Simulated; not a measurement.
Polymorphs and borrowed structures of BaS

BaS was placed in 14 structures, taken from a database of computed structures, borrowed from other compounds or built from prototypes, and relaxed with PBEsol and then r2SCAN+rVV10 in a plane-wave code, symmetry kept. Energies are static, from a final single point; gaps are the least over its mesh and special points. Computed values for non-magnetic cells; some structures come from databases, others from prototypes and may be hypothetical.

| start | ends in | volume (Å³/atom) | energy, r2SCAN+rVV10 (meV/atom) | gap, r2SCAN+rVV10 (eV) | shaken (PBEsol) |
| --- | --- | --- | --- | --- | --- |
| CsCl type (No. 221) | Pm-3m | 27.69 | 158 | 1.87 | falls 112 meV |
| CdTe type (No. 36) | P6_3/mmc | 39.46 | 169 | 2.83 | returns (16 atoms) |
| h-MgO type | P6_3/mmc | 39.46 | 169 | 2.83 | returns (8 atoms) |
| CsCl type | Pm-3m | 27.69 | 158 | 1.87 | falls 109 meV |
| NiAs type | P6_3/mmc | 32.73 | 105 | 2.74 | returns (8 atoms) |
| 4H polytype | P6_3mc | 38.07 | 259 | 2.96 | falls 219 meV |
| rocksalt | Fm-3m | 32.66 | 0 | 2.50 | returns (8 atoms) |
| BeS type (No. 216) | F-43m | 42.94 | 342 | 2.95 | returns (16 atoms) |
| database cell Fm-3m (2 atoms) | Fm-3m | 32.66 | 0 | 2.50 | returns (16 atoms) |
| GeS type (No. 62) | Fm-3m | 32.67 | 0 | 2.50 | returns (16 atoms) |
| BeO type (No. 186) | P6_3/mmc | 39.46 | 169 | 2.83 | returns (16 atoms) |
| zincblende | F-43m | 42.94 | 342 | 2.95 | returns (8 atoms) |
| wurtzite | P6_3/mmc | 39.47 | 169 | 2.83 | returns (8 atoms) |
| TlCl type (No. 63) | Cmcm | 30.06 | 119 | 2.33 | falls 114 meV |

Energies count from the lowest cell; the last column tells what a randomly displaced small cell does when relaxed without symmetry, which tests only the distortions that fit it.

Of the symmetric cells the lowest is the one started from rocksalt, which ends in Fm-3m (No. 225), 105 meV an atom below the next (NiAs type). With PBEsol some shaken cells land within 15 meV an atom of the lowest symmetric one. Other structures, not tried here, could lie lower.

The start from database cell Fm-3m (2 atoms), GeS type (No. 62) relaxes into the same structure as rocksalt. The start from CsCl type relaxes into the same structure as CsCl type (No. 221). The start from BeO type (No. 186), CdTe type (No. 36), wurtzite relaxes into the same structure as h-MgO type. The start from BeS type (No. 216) relaxes into the same structure as zincblende. The falls are PBEsol's, in meV an atom on the shaken cell's own mesh; a cell that falls isn't a minimum, and its place in the table may change once it distorts.

The cells in order of energy (the first three):
- rocksalt: Fm-3m, 32.66 Å³ an atom. Around Ba lie 6 S at 3.20 Å; around S lie 6 Ba at 3.20 Å.
- NiAs type: P6_3/mmc, 32.73 Å³ an atom. Ba has 6 S at 3.20 Å; S has 6 Ba at 3.20 Å.
- TlCl type (No. 63): Cmcm, 30.06 Å³ an atom. Ba has 7 S at 3.10–3.54 Å; S has 7 Ba at 3.10–3.54 Å.

The lowest symmetric cell:
```
Ba S
1.0
     0.00000    3.19646    3.19646
     3.19646    0.00000    3.19646
     3.19646    3.19646    0.00000
Ba S
1 1
Direct
  0.00000 0.00000 0.00000
  0.50000 0.50000 0.50000
```

Spin-orbit coupling is left out.

Wall time of the runs: r2SCAN+rVV10 single point (14 runs, 2 to 8 atoms), 3.2 to 45 s each on 2 to 4 threads; r2SCAN+rVV10 relaxation (14 runs, 2 to 8 atoms), 7 s to 2 min each on 2 to 4 threads; PBEsol relaxation (28 runs, 2 to 16 atoms), 1.6 s to 3.7 min each on 2 to 4 threads, plus one NVIDIA H100 GPU for 7 of the runs. They ran on 2 to 4 threads of various AMD EPYC, Arm Neoverse and Intel Xeon processors, plus one NVIDIA H100 GPU for 7 of the runs. Launch command of the longest: `dft run input.yaml --threads 2 --pin off --max-ram 2211MiB --backend cpu --events-out ev --progress --plain --runs-dir out`. This isn't a like-for-like benchmark. The hosts were shared, and the program was a development build.
